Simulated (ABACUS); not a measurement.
# TiTe (P6_3/mmc) in ABACUS: equation of state

How stiff is TiTe in PBE, and what volume does it want? The cell is scaled to several volumes.

Everything below comes from runs of ABACUS 3.10.1. Logs are shortened: lines on timing, memory, paths and dates and some standing lists are left out, and cuts for length are marked.

## (1) The structure

Symmetry: P6_3/mmc, No. 194, hexagonal system. Conventional cell: a = 3.842 Å, b = 3.842 Å, c = 6.403 Å, α = 90.00°, β = 90.00°, γ = 120.00°. Te (site symmetry -6m2) has 6 Ti at 2.74 Å as nearest neighbours. Ti (site symmetry -3m) has 6 Te at 2.74 Å as nearest neighbours.

## (2) Equation of state, PBE, 19.24 Å³/atom (volume scaled by 0.94)

The input, INPUT:

```
INPUT_PARAMETERS
suffix              TiTe
calculation         scf
basis_type          pw
pseudo_dir          ./
symmetry            1
dft_functional      pbe
ecutwfc             84
pseudo_rcut         10
nspin               1
nbands              34
ks_solver           dav
smearing_method     fd
smearing_sigma      0.00367493
scf_thr             1e-08
scf_nmax            100
mixing_type         broyden
mixing_beta         0.7
cal_force           1
cal_stress          1
kpar                4
```

The input, STRU:

```
ATOMIC_SPECIES
Te 127.6000 Te.upf
Ti 47.8670 Ti.upf

LATTICE_CONSTANT
1.8897261246

LATTICE_VECTORS
3.7635698297 0.0000000000 0.0000000000
-1.8817849148 3.2593470814 0.0000000000
0.0000000000 0.0000000000 6.2722898541

ATOMIC_POSITIONS
Direct

Te
0.0
2
0.6666666667 0.3333333333 0.7500000000 1 1 1
0.3333333333 0.6666666667 0.2500000000 1 1 1

Ti
0.0
2
0.0000000000 0.0000000000 0.5000000000 1 1 1
0.0000000000 0.0000000000 0.0000000000 1 1 1
```

The input, KPT:

```
K_POINTS
0
Gamma
8 8 4 0 0 0
```

Potentials or basis: PseudoDojo NC SR 0.4.1 PBE standard, plane waves.

Started as:

```sh
OMP_NUM_THREADS=1 mpirun -np 4 abacus > log
```

running log:

```text
ABACUS v3.10.1

               Atomic-orbital Based Ab-initio Computation at UStc

 ------------------------------------------------------------------------------------

 READING GENERAL INFORMATION
                           global_out_dir = OUT.TiTe/
                           global_in_card = INPUT
                               pseudo_dir = ./
[... 8 lines left out ...]

 READING ATOM TYPE 1
                               atom label = Te
                      L=0, number of zeta = 1
                      L=1, number of zeta = 1
                      L=2, number of zeta = 1
             number of atom for this type = 2

 READING ATOM TYPE 2
                               atom label = Ti
                      L=0, number of zeta = 1
                      L=1, number of zeta = 1
                      L=2, number of zeta = 1
             number of atom for this type = 2

                        TOTAL ATOM NUMBER = 4
DIRECT COORDINATES
    atom                   x                   y                   z     mag                  vx                  vy                  vz
taud_Te1            0.6666666667        0.3333333333        0.7500000000  0.0000        0.0000000000        0.0000000000        0.0000000000
taud_Te2            0.3333333333        0.6666666667        0.2500000000  0.0000        0.0000000000        0.0000000000        0.0000000000
taud_Ti1            0.0000000000        0.0000000000        0.5000000000  0.0000        0.0000000000        0.0000000000        0.0000000000
taud_Ti2            0.0000000000        0.0000000000        0.0000000000  0.0000        0.0000000000        0.0000000000        0.0000000000

                          Volume (Bohr^3) = 519.222
                             Volume (A^3) = 76.9407

 Lattice vectors: (Cartesian coordinate: in unit of a_0)
             +3.76357                  +0                  +0
             -1.88178            +3.25935                  +0
                   +0                  +0            +6.27229
 Reciprocal vectors: (Cartesian coordinate: in unit of 2 pi/a_0)
            +0.265705           +0.153405                  -0
                   -0            +0.30681                  -0
                   +0                  -0           +0.159431
 The esolver type has been set to : ksdft_pw

                PAO radial cut off (Bohr) = 10

 Read in pseudopotential file is Te.upf
                     pseudopotential type = NC
          exchange-correlation functional = PBE
                 nonlocal core correction = 1
                        valence electrons = 16
                                     lmax = 2
                           number of zeta = 3
                     number of projectors = 6
                           L of projector = 0
[... 5 lines left out ...]
                PAO radial cut off (Bohr) = 10

 Read in pseudopotential file is Ti.upf
                     pseudopotential type = NC
          exchange-correlation functional = PBE
                 nonlocal core correction = 1
                        valence electrons = 12
                                     lmax = 2
[... 195 lines left out ...]

 Make real space PAO into reciprocal space.
       max mesh points in Pseudopotential = 1001
     dq(describe PAO in reciprocal space) = 0.01
                                    max q = 1104

 number of pseudo atomic orbitals for Te is 3
WARNING: norm of atomic wavefunction # 3 of atomic type Te is 0.999974, renormalized

 number of pseudo atomic orbitals for Ti is 4
WARNING: norm of atomic wavefunction # 3 of atomic type Ti is 0.999984, renormalized
WARNING: norm of atomic wavefunction # 4 of atomic type Ti is 0.999619, renormalized

 -------------------------------------------
 SELF-CONSISTENT
 -------------------------------------------
                                 init_chg = atomic

 PW ALGORITHM --------------- ION=   1  ELEC=   1--------------------------------

 Notice: Threshold on eigenvalues was too large.
 hsover_error=0.56 > DRHO=0.0743635
 Origin diag ethr = 0.01
 New diag ethr = 0.000132792

 Density error is 0.0768053354423
                          Error Threshold = 0.000132791963245
----------------------------------------------------------
     Energy           Rydberg                 eV
----------------------------------------------------------
 E_KohnSham     -656.9591498353      -8938.3877909960
 E_Harris       -657.3241198208      -8943.3534623977
 E_Fermi        1.1633963516         15.8288194138
----------------------------------------------------------
[... 75 lines left out ...]
 Density error is 7.24542151755e-10
                          Error Threshold = 3.11314066203e-11
----------------------------------------------------------
     Energy           Rydberg                 eV
----------------------------------------------------------
 E_KohnSham     -656.9808655723      -8938.6832487548
 E_KS(sigma->0) -656.9797337846      -8938.6678499930
 E_Harris       -656.9810235727      -8938.6853984617
 E_band         -44.1059026679       -600.0915917164
 E_one_elec     -215.0180185405      -2925.4702248200
 E_Hartree      135.5626784007       1844.4248623907
 E_xc           -134.1745351408      -1825.5382044158
 E_Ewald        -443.3487267163      -6032.0688843862
 E_entropy(-TS) -0.0022635754        -0.0307975236
 E_descf        0.0000000000         0.0000000000
 E_exx          0.0000000000         0.0000000000
 E_Fermi        1.1790226257         16.0414257802
----------------------------------------------------------

 charge density convergence is achieved
 final etot is -8938.6832488 eV
 EFERMI = 16.04142578 eV

 STATE ENERGY(eV) AND OCCUPATIONS    NSPIN == 1
 1/8 kpoint (Cartesian) = 0.0000 0.0000 0.0000 (6749 pws)
       1       -41.1537     0.00781250
       2       -41.1348     0.00781250
       3       -21.8969     0.00781250
       4       -21.8969     0.00781250
       5       -21.8953     0.00781250
       6       -21.8953     0.00781250
[... 206 lines left out ...]
      33        18.2931    1.29866e-21
      34        18.4870    2.68545e-23

[... levels at 2 further k points ...]

------------------------------------------------------------------------------------------
 TOTAL-FORCE (eV/Angstrom)
------------------------------------------------------------------------------------------
                       Te1         0.0000000000         0.0000000000         0.0000000000
                       Te2         0.0000000000         0.0000000000         0.0000000000
                       Ti1         0.0000000000         0.0000000000         0.0000000000
                       Ti2         0.0000000000         0.0000000000         0.0000000000
------------------------------------------------------------------------------------------

----------------------------------------------------------------
 TOTAL-STRESS (KBAR)
----------------------------------------------------------------
       138.9996055720        -0.0000000021         0.0000000000
        -0.0000000021       138.9996055751         0.0000000000
        -0.0000000000        -0.0000000000       218.7337561549
----------------------------------------------------------------
 TOTAL-PRESSURE: 165.577656 KBAR

 --------------------------------------------
 !FINAL_ETOT_IS -8938.6832487548181234 eV
 --------------------------------------------
```

stdout:

```text
ABACUS
v3.10.1

               Atomic-orbital Based Ab-initio Computation at UStc

[... 36 lines left out ...]
----------------------------------------------------------------
 TOTAL-STRESS (KBAR)
----------------------------------------------------------------
       138.9996055720        -0.0000000021         0.0000000000
        -0.0000000021       138.9996055751         0.0000000000
        -0.0000000000        -0.0000000000       218.7337561549
----------------------------------------------------------------
 TOTAL-PRESSURE: 165.577656 KBAR
```

It took 29 s on 4 MPI ranks of AMD EPYC 7B13 (Zen 3), shared host; peak memory 0.68 GiB.

What came out:

```yaml
Free_energy: -8938.6832 eV
Pressure: 16.6 GPa
Band_gap_on_the_k_mesh: none (metal or under the smearing width)
```

Caveat: there are fewer bands than atomic start orbitals, so a level may be missed at k points of high symmetry.

## (3) Equation of state, PBE, 19.64 Å³/atom (volume scaled by 0.96)

INPUT is that of step 2.

Changes to STRU since step 2:

```diff
@@ -8,5 +8,5 @@
 LATTICE_VECTORS
-3.7635698297 0.0000000000 0.0000000000
--1.8817849148 3.2593470814 0.0000000000
-0.0000000000 0.0000000000 6.2722898541
+3.7900747158 0.0000000000 0.0000000000
+-1.8950373579 3.2823009861 0.0000000000
+0.0000000000 0.0000000000 6.3164623648
```

KPT is that of step 2.

Potentials or basis: PseudoDojo NC SR 0.4.1 PBE standard, plane waves.

Started as:

```sh
OMP_NUM_THREADS=1 mpirun -np 4 abacus > log
```

It took 28 s on 4 MPI ranks of AMD EPYC 7B13 (Zen 3), shared host; peak memory 0.68 GiB.

The run converged. Its results:

```yaml
Free_energy: -8938.8366 eV
Pressure: 13.5 GPa
Band_gap_on_the_k_mesh: none (metal or under the smearing width)
```

Caveat: there are fewer bands than atomic start orbitals, so a level may be missed at k points of high symmetry.

## (4) Equation of state, PBE, 20.05 Å³/atom (volume scaled by 0.98)

INPUT is that of step 3.

Changes to STRU since step 3:

```diff
@@ -8,5 +8,5 @@
 LATTICE_VECTORS
-3.7900747158 0.0000000000 0.0000000000
--1.8950373579 3.2823009861 0.0000000000
-0.0000000000 0.0000000000 6.3164623648
+3.8162139882 0.0000000000 0.0000000000
+-1.9081069941 3.3049382600 0.0000000000
+0.0000000000 0.0000000000 6.3600255508
```

KPT is that of step 3.

Started as:

```sh
OMP_NUM_THREADS=1 mpirun -np 4 abacus > log
```

Run time: 28 s. Hardware: 4 MPI ranks of AMD EPYC 7B13 (Zen 3), shared host; peak memory 0.68 GiB.

It converged, with:

| Item | Value |
| --- | --- |
| Free energy | -8938.9599 eV |
| Pressure | 10.7 GPa |
| Band gap on the k mesh | none (metal or under the smearing width) |

Caveat: there are fewer bands than atomic start orbitals, so a level may be missed at k points of high symmetry.

## (5) Equation of state, PBE, 20.46 Å³/atom

INPUT is that of step 4.

Changes to STRU since step 4:

```diff
@@ -8,5 +8,5 @@
 LATTICE_VECTORS
-3.8162139882 0.0000000000 0.0000000000
--1.9081069941 3.3049382600 0.0000000000
-0.0000000000 0.0000000000 6.3600255508
+3.8420000000 0.0000000000 0.0000000000
+-1.9210000000 3.3272696013 0.0000000000
+0.0000000000 0.0000000000 6.4030000000
```

KPT is that of step 4.

Started as:

```sh
OMP_NUM_THREADS=1 mpirun -np 4 abacus > log
```

Run time: 28 s. Hardware: 4 MPI ranks of AMD EPYC 7B13 (Zen 3), shared host; peak memory 0.68 GiB.

The run converged. Its results:

- Free energy: -8939.0561 eV
- Pressure: 8.1 GPa
- Band gap on the k mesh: none (metal or under the smearing width)

Caveat: there are fewer bands than atomic start orbitals, so a level may be missed at k points of high symmetry.

## (6) Equation of state, PBE, 20.87 Å³/atom (volume scaled by 1.02)

INPUT is that of step 5.

Changes to STRU since step 5:

```diff
@@ -8,5 +8,5 @@
 LATTICE_VECTORS
-3.8420000000 0.0000000000 0.0000000000
--1.9210000000 3.3272696013 0.0000000000
-0.0000000000 0.0000000000 6.4030000000
+3.8674444501 0.0000000000 0.0000000000
+-1.9337222251 3.3493051415 0.0000000000
+0.0000000000 0.0000000000 6.4454052093
```

KPT is that of step 5.

Potentials or basis: PseudoDojo NC SR 0.4.1 PBE standard, plane waves.

Started as:

```sh
OMP_NUM_THREADS=1 mpirun -np 4 abacus > log
```

Wall time 26 s (4 MPI ranks of AMD EPYC 7B13 (Zen 3), shared host); peak memory 0.68 GiB.

It converged, with:

```
Free energy            : -8939.1277 eV
Pressure               : 5.9 GPa
Band gap on the k mesh : none (metal or under the smearing width)
```

Caveat: there are fewer bands than atomic start orbitals, so a level may be missed at k points of high symmetry.

[end of part 1 of 2]
